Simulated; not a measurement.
Sb:

```xyz
1
Lattice="3.1600 0.0000 0.0000 0.0000 3.1600 0.0000 0.0000 0.0000 3.1600" Properties=species:S:1:pos:R:3 pbc="T T T"
Sb    0.0000    0.0000    0.0000
```

This isn't the form of Sb at room conditions, which is rhombohedral.

| Property | Result |
| --- | --- |
| Program | unnamed code |
| Task | relaxation of cell and atoms |
| Functional | RPBE |
| Dispersion | D3(BJ) |
| Potentials or basis | built-in PAW |
| Cutoff | 420 eV (not typed: the program's choice for these potentials) |
| k mesh | 8 × 8 × 8 |
| Occupations | fermi-dirac, width 0.05 eV |
| Spin | no spin polarisation |

At the start: volume 31.55 Å³/atom.

Problem. Where does the relaxation end?

Solution. It ends after 4 steps and the volume is 23.20 Å³/atom (-26.5 %); space group Pm-3m (No. 221, to 0.05 Å).

The path:
```
step  energy change (eV)  largest force (eV/Å)  volume (Å³)
   1              0.0000                0.0000        31.55
   2             -0.3954                0.0000        27.16
   3             -0.5617                0.0000        23.20
   4             -0.5601                0.0000        23.20
```

Final structure:
```
Sb
1.0
     2.85190    0.00000    0.00000
     0.00000    2.85190    0.00000
     0.00000    0.00000    2.85190
Sb
1
Direct
  0.00000 0.00000 0.00000
```

Caveat: the volume moved by over 15 %; the plane-wave basis is chosen anew once the cell has moved, so the energies of steps on either side of that aren't comparable; the volume moved by -26 % from the deposited cell, more than functionals usually miss; pairwise dispersion overbinds metals, which lowers pressure and volume; the PAW data sets come from PBE, with cores solved anew for the run's functional, which leaves a small shift of forces and pressure.

Cost: the RPBE+D3(BJ) cell relaxation behind this needed 2.5 s on 2 threads of Arm Neoverse V1, with a peak memory of 0.28 GiB. Launch command: `dft run input.yaml --threads 2 --pin off --max-ram 5632MiB --backend cpu --events-out ev --progress --plain --runs-dir out`. The host was shared, and the program was a development build.
